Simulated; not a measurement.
# CuNiAu (P3m1): convergence with k mesh

Aim: find how far k mesh must go before the results for CuNiAu settle, at PBE. This setting moves, with any that are tied to it; all else stays.

All numbers are computed with an electronic-structure code; they aren't measurements. Logs are shortened: lines on timing, memory, paths and dates and some standing lists are left out, and cuts for length are marked.

### Step 1. The structure

The structure is trigonal, space group P3m1 (No. 156). The conventional cell has a = 2.746 Å, b = 2.746 Å, c = 6.341 Å, α = 90.00°, β = 90.00°, γ = 120.00°. Au (site symmetry 3m) is surrounded by 3 Ni at 2.71 Å and 3 Cu at 2.74 Å and 6 Au at 2.75 Å. Cu (site symmetry 3m) is surrounded by 3 Ni at 2.48 Å and 3 Au at 2.74 Å and 6 Cu at 2.75 Å. Around Ni (site symmetry 3m) lie 3 Cu at 2.48 Å and 3 Au at 2.71 Å and 6 Ni at 2.75 Å.

The cell comes from a database or a generator and needn't be the stable form of this composition.

### Step 2. With k mesh 3 × 3 × 2

input.yaml

```yaml
crystal:
  lattice:
    - [2.7458229106, 0.0, 0.0]
    - [-1.3729114553, 2.3779523948, 0.0]
    - [0.0, 0.0, 6.3409791168]
  atoms:
    - { symbol: Au, position: [0.3333333333, 0.6666666667, 0.997856] }
    - { symbol: Cu, position: [0.0, 0.0, 0.350923], spin: 0.6 }
    - { symbol: Ni, position: [0.6666666667, 0.3333333333, 0.651221], spin: 1.0 }
hamiltonian:
  xc: pbe
  pseudopotentials: { kind: nc }
magnetization:
  spin_polarized: true
kpoints:
  mp_grid: { grid: [3, 3, 2] }
scf:
  occupations: { method: gaussian, width: 0.1 }
output:
  forces: true
  stress: true
  eigenvalues: true
```

Potentials or basis: NC.

The run is started by

```
dft run input.yaml --threads 2 --pin off --max-ram 5632MiB --backend cpu --events-out ev --progress --plain --runs-dir out
```

Output:

```text
Warning: RAYON_NUM_THREADS=2 ignored (pool sized by the plan → 2); use --threads N
Engine: dft, x86_64-unknown-linux-gnu
Pseudopotentials: kind: nc
Pseudopotential: Au, nc, valence charge 19, recommended cutoff 1034.032677 eV (normal), Au.nc.paw
Pseudopotential: Cu, nc, valence charge 19, recommended cutoff 1251.723767 eV (normal), Cu.nc.paw
Pseudopotential: Ni, nc, valence charge 18, recommended cutoff 1400 eV (normal), Ni.nc.paw
Functional definition: PBE
  parameter kappa = 0.804
  parameter beta = 0.06672455060314922
  exchange = pbe_x(kappa = kappa, mu = beta*pi^2/3)
  correlation = pbe_c(beta = beta)
Crystal: 3 atoms, lattice volume = 41.403 Å³
Basis set: ecut = 1400 eV, 4977 PW (Γ), exchange–correlation on 72×72×160 points (8 copies of the dense FFT grid, shifted against one another)
Bands: 35, of which v1, the nominal top of the filled ones, is band 28 counted from 1 (27 counted from 0)
Symmetry: 6 space group operations
Space group: P3m1 (ITA 156), of the structure as read, at distance tolerance 3.5e-5 Å
Magnetic group: BNS 156.49 (UNI 1279), of the structure as read, at distance tolerance 3.5e-5 Å
k-points: 6 of 18 (time reversal used)
Non-local potential: Au, projectors of the file, l = 0: 2, l = 1: 2, l = 2: 2, l = 3: 1
Non-local potential: Cu, projectors of the file, l = 0: 2, l = 1: 2, l = 2: 2, l = 3: 1
Non-local potential: Ni, projectors of the file, l = 0: 2, l = 1: 2, l = 2: 2
Initial density: superposition of atomic densities (chi_scale 0.1, normalization cell, long waves kept (reshape's long-wave potential 0.29 eV rms))
Starting moments: Σ|m| = 1.6 μB on 2 of 3 sites
Initial wavefunctions: pseudopotential atomic-orbital guess
Functional: x = pbe(κ = 0.804, μ = 0.2195149727645171), c = pbe(β = 0.06672455060314922)
[... 15 lines left out ...]
SCF iter  12: F=—  HF=-13827.543326 eV  |F-HF|=—  |Δ(HF+E_count)|=   2.50e-3  Δρ=5.46e-3 (↑1.16e-3 ↓5.46e-3)  dr2=5.76e-3  dr2_m=2.94e-3  M=0.567 μB ∫|m|=0.750 μB  β_m=0.86  ethr=5.89e-6  ⟨swp⟩=2.0  Hψ=741  notcnv=0  defer=18
SCF iter  13: F=—  HF=-13827.543585 eV  |F-HF|=—  |Δ(HF+E_count)|=   2.59e-4  Δρ=4.39e-3 (↑7.01e-4 ↓4.39e-3)  dr2=1.85e-3  dr2_m=1.85e-3  M=0.566 μB ∫|m|=0.760 μB  β_m=0.93  ethr=5.89e-6  ⟨swp⟩=2.1  Hψ=666  notcnv=0  defer=18
SCF iter  14: F=—  HF=-13827.543456 eV  |F-HF|=—  |Δ(HF+E_count)|=   1.29e-4  Δρ=2.14e-3 (↑2.99e-4 ↓2.14e-3)  dr2=2.69e-4  dr2_m=4.51e-4  M=0.565 μB ∫|m|=0.761 μB  β_m=0.96  ethr=3.31e-6  ⟨swp⟩=1.8  Hψ=574  notcnv=0  defer=18
SCF iter  15: F=—  HF=-13827.543538 eV  |F-HF|=—  |Δ(HF+E_count)|=   8.22e-5  Δρ=9.34e-4 (↑4.72e-4 ↓9.34e-4)  dr2=2.47e-4  dr2_m=5.26e-5  M=0.566 μB ∫|m|=0.764 μB  β_m=0.80  ethr=4.81e-7  ⟨swp⟩=2.0  Hψ=735  notcnv=0  defer=18
SCF iter  16: F=—  HF=-13827.543493 eV  |F-HF|=—  |Δ(HF+E_count)|=   4.49e-5  Δρ=2.37e-4 (↑6.51e-5 ↓2.37e-4)  dr2=2.77e-5  dr2_m=5.39e-6  M=0.566 μB ∫|m|=0.765 μB  β_m=0.90  ethr=4.40e-7  ⟨swp⟩=2.0  Hψ=496  notcnv=0  defer=18
SCF iter  17: F=—  HF=-13827.543276 eV  |F-HF|=—  |Δ(HF+E_count)|=   2.17e-4  Δρ=8.03e-5 (↑1.66e-5 ↓8.03e-5)  dr2=5.33e-7  dr2_m=6.87e-7  M=0.566 μB ∫|m|=0.765 μB  β_m=0.95  ethr=4.95e-8  ⟨swp⟩=1.2  Hψ=405  notcnv=0  defer=18
SCF iter  18: F=—  HF=-13827.543276 eV  |F-HF|=—  |Δ(HF+E_count)|=   2.96e-7  Δρ=2.41e-5 (↑9.52e-6 ↓2.41e-5)  dr2=3.82e-7  dr2_m=3.53e-8  M=0.566 μB ∫|m|=0.765 μB  β_m=0.87  ethr=9.52e-10  ⟨swp⟩=2.5  Hψ=745  notcnv=0  defer=18
SCF iter  19: F=—  HF=-13827.543276 eV  |F-HF|=—  |Δ(HF+E_count)|=   2.48e-8  Δρ=1.10e-5 (↑1.63e-6 ↓1.10e-5)  dr2=1.63e-8  dr2_m=1.22e-8  M=0.566 μB ∫|m|=0.765 μB  β_m=0.94  ethr=1.79e-10  ⟨swp⟩=16.3  Hψ=2583  notcnv=0
SCF iter  20: F=-13827.543276 eV  HF=-13827.543276 eV  |F-HF|=2.58e-9  |Δ(HF+E_count)|=  3.80e-10  Δρ=3.41e-6 (↑9.16e-7 ↓3.41e-6)  dr2=3.17e-9  dr2_m=1.02e-9  M=0.566 μB ∫|m|=0.765 μB  ethr=2.91e-11  ⟨swp⟩=3.5  Hψ=1141  notcnv=0
SCF 1 converged in 20 iterations: F = -13827.543276 eV  dr2 = 3.17e-9
SCF converged after 20 iterations
Magnetization: 0.5662 μB (28.2831 up, 27.7169 down)
Absolute magnetization: 0.7651 μB (∫|ρ↑−ρ↓|)
Spin contamination: 0.0198 ħ² per cell (⟨S²⟩ above its minimum at these occupations)
Per-site moments (μB) at R_I (Å): [(-0.0048352859874454136, 1.117898473740374), (0.003760226855329583, 1.0220594144226005), (0.6373903190486037, 1.0220594144226005)]
Free energy (F): -13827.543276 eV
Harris-Foulkes:  -13827.543276 eV  (|F-HF|=2.58e-9)
Internal energy: -13827.522775 eV  (E = F + TS)
E sigma→0 (E₀):  -13827.533025 eV
Entropy (-TS):   -0.020502 eV (-6.834 meV/atom)
Fermi energy:    17.924249 eV
--- Per-component energies (eV) ---
  E_band       = -864.939199
  E_kinetic    = 5817.585498
  E_local      = -10615.989771  (includes V_loc(G=0)·N_el)
  E_nonlocal   = -1849.504181
  E_hartree    = 3782.706766
  E_xc         = -1937.889441
  E_vxc        = -1782.443872  (∫ρ·V_xc dr)
  E_ewald      = -9024.431645
  E_smearing   = -0.020502  (= −TS)
  E_closure    = 0.000000  (closes the sum)
  Σ components = -13827.543276   (vs F -13827.543276, Δ=0.00e0)
--- Forces (eV/Å), atoms counted from 1 ---
  atom   1  Au     0.00000000     0.00000000     0.06424022
  atom   2  Cu    -0.00000000    -0.00000000    -0.12554470
  atom   3  Ni     0.00000000    -0.00000000     0.06132228
  max |Σ_I F_I| component: 1.78e-5 eV/Å
--- Stress (GPa, compression-positive) ---
        2.641525      -0.000000       0.000000
       -0.000000       2.641525       0.000000
        0.000000       0.000000      -1.679387
  P = ⅓ Tr σ = 1.2012 GPa (12.012 kbar)
--- Band table (eV; the first three rows and the last of 12) ---
  k-point 0 ↑: bands = ["-94.3058", "-87.4048", "-85.0739", "-51.7373", "-51.6375", "-51.6375", "-45.5633", "-45.5633", "-45.2900", "-38.8708", "-38.6035", "-38.6035", "8.6314", "10.9769", "13.1899", "13.5534", "13.5534", "14.4145", "14.9397", "14.9397", "15.4192", "15.5484", "15.5484", "15.9962", "15.9962", "16.4080", "16.4808", "16.4808", "17.1717", "17.1717", "27.5648", "28.2006", "33.8316", "37.3019", "37.3019"]
  k-point 1 ↑: bands = ["-94.3058", "-87.4048", "-85.0739", "-51.7373", "-51.6375", "-51.6375", "-45.5633", "-45.5633", "-45.2900", "-38.8708", "-38.6035", "-38.6035", "9.0260", "10.6196", "11.9806", "13.5561", "13.5561", "14.6655", "15.0800", "15.0800", "15.5163", "15.5163", "15.7103", "15.7103", "16.0507", "16.5752", "16.5752", "17.2620", "17.2620", "18.0167", "22.9390", "33.6162", "33.7808", "36.5330", "36.5330"]
  k-point 2 ↑: bands = ["-94.3035", "-87.3919", "-85.0698", "-51.7343", "-51.6633", "-51.6441", "-45.6035", "-45.5735", "-45.2851", "-38.8432", "-38.8289", "-38.6599", "11.0540", "12.2354", "12.4051", "13.9389", "14.5639", "14.6421", "14.7298", "14.9560", "15.5301", "15.8661", "15.9466", "16.0926", "16.2115", "16.9848", "17.0149", "17.3299", "18.3643", "19.4974", "24.3572", "28.3605", "28.6733", "29.9669", "30.4714"]
  k-point 5 ↓: bands = ["-94.2849", "-87.3830", "-84.3519", "-51.7089", "-51.6436", "-51.6435", "-44.7320", "-44.7320", "-44.7284", "-38.8273", "-38.8115", "-38.8115", "12.7518", "12.7869", "13.2400", "13.2691", "13.5136", "14.7772", "14.8522", "15.3434", "15.4605", "15.7179", "16.9728", "17.0175", "17.1094", "17.4034", "17.8234", "21.2755", "21.7027", "22.0039", "22.2436", "23.0858", "23.5407", "29.1582", "29.8460"]
```

It took 4.3 s on 2 threads of Intel Xeon Platinum 8488C (Sapphire Rapids), shared host; peak memory 0.46 GiB.

Results:

```yaml
Free_energy: -13827.5433 eV
Pressure: 1.2 GPa
Largest_force: 0.126 eV/Å
Band_gap_on_the_k_mesh: none (metal or under the smearing width)
Net_moment: 0.57 μB per cell
Absolute_moment: 0.77 μB per cell
Site_moments: Au -0.00; Cu +0.00; Ni +0.64 μB
```

### Step 3. With k mesh 4 × 4 × 2

input.yaml, as its differences from that of step 2:

```diff
@@ -15,3 +15,3 @@
 kpoints:
-  mp_grid: { grid: [3, 3, 2] }
+  mp_grid: { grid: [4, 4, 2] }
 scf:
```

Potentials or basis: NC.

The run is started by

```
dft run input.yaml --threads 2 --pin off --max-ram 5632MiB --backend cpu --events-out ev --progress --plain --runs-dir out
```

Run time: 5.5 s. Hardware: 2 threads of Intel Xeon Platinum 8488C (Sapphire Rapids), shared host; peak memory 0.47 GiB.

Results:

```yaml
Free_energy: -13826.9021 eV
Pressure: 0.8 GPa
Largest_force: 0.050 eV/Å
Band_gap_on_the_k_mesh: none (metal or under the smearing width)
Net_moment: 0.00 μB per cell
Absolute_moment: 0.00 μB per cell
```

### Step 4. With k mesh 5 × 5 × 2

input.yaml, as its differences from that of step 3:

```diff
@@ -15,3 +15,3 @@
 kpoints:
-  mp_grid: { grid: [4, 4, 2] }
+  mp_grid: { grid: [5, 5, 2] }
 scf:
```

The run is started by

```
dft run input.yaml --threads 2 --pin off --max-ram 5632MiB --backend cpu --events-out ev --progress --plain --runs-dir out
```

Wall time 6.5 s (2 threads of Intel Xeon Platinum 8488C (Sapphire Rapids), shared host); peak memory 0.48 GiB.

Results:

- Free energy: -13827.1764 eV
- Pressure: 2.1 GPa
- Largest force: 0.126 eV/Å
- Band gap on the k mesh: none (metal or under the smearing width)
- Net moment: 0.60 μB per cell
- Absolute moment: 0.72 μB per cell
- Site moments: Au -0.00; Cu +0.00; Ni +0.65 μB

### Step 5. With k mesh 6 × 6 × 3

input.yaml, as its differences from that of step 4:

```diff
@@ -15,3 +15,3 @@
 kpoints:
-  mp_grid: { grid: [5, 5, 2] }
+  mp_grid: { grid: [6, 6, 3] }
 scf:
```

The run is started by

```
dft run input.yaml --threads 2 --pin off --max-ram 5632MiB --backend cpu --events-out ev --progress --plain --runs-dir out
```

It took 12 s on 2 threads of Intel Xeon Platinum 8488C (Sapphire Rapids), shared host; peak memory 0.5 GiB.

What came out:

- Free energy: -13827.1080 eV
- Pressure: 0.5 GPa
- Largest force: 0.023 eV/Å
- Band gap on the k mesh: none (metal or under the smearing width)
- Net moment: 0.04 μB per cell
- Absolute moment: 0.08 μB per cell
- Site moments: Au -0.01; Cu -0.00; Ni +0.06 μB

### Step 6. With k mesh 8 × 8 × 3

input.yaml, as its differences from that of step 5:

```diff
@@ -15,3 +15,3 @@
 kpoints:
-  mp_grid: { grid: [6, 6, 3] }
+  mp_grid: { grid: [8, 8, 3] }
 scf:
```

Potentials or basis: NC.

The run is started by

```
dft run input.yaml --threads 2 --pin off --max-ram 5632MiB --backend cpu --events-out ev --progress --plain --runs-dir out
```

It took 17 s on 2 threads of Intel Xeon Platinum 8488C (Sapphire Rapids), shared host; peak memory 0.58 GiB.

The run converged. Its results:

```yaml
Free_energy: -13827.1009 eV
Pressure: 1.0 GPa
Largest_force: 0.007 eV/Å
Band_gap_on_the_k_mesh: none (metal or under the smearing width)
Net_moment: 0.20 μB per cell
Absolute_moment: 0.29 μB per cell
Site_moments: Au -0.01; Cu -0.00; Ni +0.24 μB
```

### Step 7. With k mesh 10 × 10 × 4

input.yaml, as its differences from that of step 6:

```diff
@@ -15,3 +15,3 @@
 kpoints:
-  mp_grid: { grid: [8, 8, 3] }
+  mp_grid: { grid: [10, 10, 4] }
 scf:
```

The run is started by

```
dft run input.yaml --threads 2 --pin off --max-ram 5632MiB --backend cpu --events-out ev --progress --plain --runs-dir out
```

Run time: 33 s. Hardware: 2 threads of Intel Xeon Platinum 8488C (Sapphire Rapids), shared host; peak memory 0.75 GiB.

Results (log left out):

```yaml
Free_energy: -13827.1058 eV
Pressure: 1.1 GPa
Largest_force: 0.013 eV/Å
Band_gap_on_the_k_mesh: none (metal or under the smearing width)
Net_moment: 0.18 μB per cell
Absolute_moment: 0.28 μB per cell
Site_moments: Au -0.01; Cu -0.01; Ni +0.23 μB
```

### Step 8. With k mesh 13 × 13 × 5

input.yaml, as its differences from that of step 7:

```diff
@@ -15,3 +15,3 @@
 kpoints:
-  mp_grid: { grid: [10, 10, 4] }
+  mp_grid: { grid: [13, 13, 5] }
 scf:
```

The run is started by

```
dft run input.yaml --threads 2 --pin off --max-ram 5632MiB --backend cpu --events-out ev --progress --plain --runs-dir out
```

It took 72 s on 2 threads of Intel Xeon Platinum 8488C (Sapphire Rapids), shared host; peak memory 1 GiB.

It converged, with:

```
Free energy            : -13827.1024 eV
Pressure               : 1.2 GPa
Largest force          : 0.031 eV/Å
Band gap on the k mesh : none (metal or under the smearing width)
Net moment             : 0.20 μB per cell
Absolute moment        : 0.27 μB per cell
Site moments           : Au -0.00; Cu -0.00; Ni +0.23 μB
```

### Step 9. With k mesh 15 × 15 × 6

input.yaml, as its differences from that of step 8:

```diff
@@ -15,3 +15,3 @@
 kpoints:
-  mp_grid: { grid: [13, 13, 5] }
+  mp_grid: { grid: [15, 15, 6] }
 scf:
```

Potentials or basis: NC.

The run is started by

```
dft run input.yaml --threads 2 --pin off --max-ram 5632MiB --backend cpu --events-out ev --progress --plain --runs-dir out
```

Run time: 2.2 min. Hardware: 2 threads of Intel Xeon Platinum 8488C (Sapphire Rapids), shared host; peak memory 1.4 GiB.

Results (log left out):

```yaml
Free_energy: -13827.1013 eV
Pressure: 1.3 GPa
Largest_force: 0.031 eV/Å
Band_gap_on_the_k_mesh: none (metal or under the smearing width)
Net_moment: 0.23 μB per cell
Absolute_moment: 0.31 μB per cell
Site_moments: Au -0.01; Cu -0.00; Ni +0.26 μB
```

### Step 10. With k mesh 18 × 18 × 7

input.yaml, as its differences from that of step 9:

```diff
@@ -15,3 +15,3 @@
 kpoints:
-  mp_grid: { grid: [15, 15, 6] }
+  mp_grid: { grid: [18, 18, 7] }
 scf:
```

The run is started by

```
dft run input.yaml --threads 2 --pin off --max-ram 5632MiB --backend cpu --events-out ev --progress --plain --runs-dir out
```

Wall time 2.5 min (2 threads of Intel Xeon Platinum 8488C (Sapphire Rapids), shared host); peak memory 2 GiB.

Results (log left out):

| Quantity | Value |
| --- | --- |
| Free energy | -13827.1044 eV |
| Pressure | 1.3 GPa |
| Largest force | 0.032 eV/Å |
| Band gap on the k mesh | none (metal or under the smearing width) |
| Net moment | 0.27 μB per cell |
| Absolute moment | 0.36 μB per cell |
| Site moments | Au -0.01; Cu -0.00; Ni +0.31 μB |

### Step 11. Summary

| k mesh | energy less the tightest run, at zero smearing (meV/atom) | pressure (GPa) | largest force (eV/Å) | absolute moment (μB) | SCF cycles | CPU time (s) | peak memory (GiB) |
| --- | --- | --- | --- | --- | --- | --- | --- |
| 3 × 3 × 2 | -144.59 | 1.20 | 0.126 | 0.77 | 20 | 8.5 | 0.46 |
| 4 × 4 × 2 | 67.09 | 0.81 | 0.050 | 0.00 | 21 | 11 | 0.47 |
| 5 × 5 × 2 | -23.61 | 2.12 | 0.126 | 0.72 | 17 | 13 | 0.48 |
| 6 × 6 × 3 | -2.00 | 0.54 | 0.023 | 0.08 | 20 | 24 | 0.5 |
| 8 × 8 × 3 | 1.51 | 0.96 | 0.007 | 0.29 | 19 | 33 | 0.58 |
| 10 × 10 × 4 | -0.65 | 1.11 | 0.013 | 0.28 | 20 | 66 | 0.75 |
| 13 × 13 × 5 | 0.94 | 1.20 | 0.031 | 0.27 | 23 | 140 | 1 |
| 15 × 15 × 6 | 1.25 | 1.26 | 0.031 | 0.31 | 23 | 270 | 1.4 |
| 18 × 18 × 7 | 0.00 | 1.26 | 0.032 | 0.36 | 19 | 290 | 2 |

Against the tightest run, the pressure stays within 0.1 GPa from 13 × 13 × 5 on; the largest force stays within 0.005 eV/Å from 13 × 13 × 5 on. Not settled before the last step: the energy (to 1 meV/atom), the absolute moment (to 0.02 μB). Meshes of other sizes hit other points, so gaps and Fermi surfaces needn't settle smoothly. The tightest run that finished is the yardstick and may itself not be fully converged.
